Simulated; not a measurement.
Magnetic orders of CaRhO3

Theory: DFT PBE, scalar-relativistic, plane waves, PAW.

```cif
data_structure
_symmetry_space_group_name_H-M 'P 1'
_symmetry_Int_Tables_number 1
_cell_length_a 3.9542
_cell_length_b 3.9542
_cell_length_c 3.9542
_cell_angle_alpha 90.000
_cell_angle_beta 90.000
_cell_angle_gamma 90.000
_cell_volume 61.83
loop_
_atom_site_label
_atom_site_type_symbol
_atom_site_fract_x
_atom_site_fract_y
_atom_site_fract_z
_atom_site_occupancy
Ca1 Ca 0.00000 0.00000 0.00000 1
Rh1 Rh 0.50000 0.50000 0.50000 1
O1 O 0.50000 0.50000 0.00000 1
O2 O 0.50000 0.00000 0.50000 1
O3 O 0.00000 0.50000 0.50000 1
```

```json
{"plane-wave cutoff": "420 eV", "Γ-centred k-mesh": "10×10×10", "occupation rule": "Gaussian smearing, 0.1 eV", "list of starting moments (μB, in atom order)": "0 1 0 0 0", "check for lower electronic states after the SCF": "off"}
```

Each order was relaxed in cell and atoms. A propagation vector, in units of the reciprocal vectors, doubles the cell, which takes an equally dense mesh. Site moments are spin moments in atom-centred spheres that scale with the neighbour distance. The states are those that the runs reached from these starts; a lower one can exist.

Problem. Starts tried: no spin; ferromagnetic; antiferromagnetic, doubled cell, propagation vector (0, 0, 1/2). Which state comes out lowest, and what are the moments?

Solution. The lowest state is ferromagnetic, reached from the start “ferromagnetic”, with site moments (μB) Rh +0.67, O +0.13 (×3). The next state lies only 0.98 meV/atom higher, which mesh, smearing and relaxation can turn, so the order isn't settled.

```
                                                          start ends energy above lowest (meV/atom) site moments (μB) gap on mesh (eV) volume (Å³/atom)
                                                        no spin non-magnetic                            13.9                                  none over 0.05             metal             12.06
                                                  ferromagnetic ferromagnetic                            0.00                          Rh +0.67, O +0.13 (×3) metal             12.10
antiferromagnetic, doubled cell, propagation vector (0, 0, 1/2) antiferromagnetic                            0.98  Rh +0.63, O +0.17 (×2), Rh -0.63, O -0.17 (×2) metal             12.10
```

Symmetry holds off the tilts and polar distortions that many cubic perovskites undergo.

Cost: 3 runs of about 6.6 core-minutes in all, on Arm Neoverse V1 (shared hosts).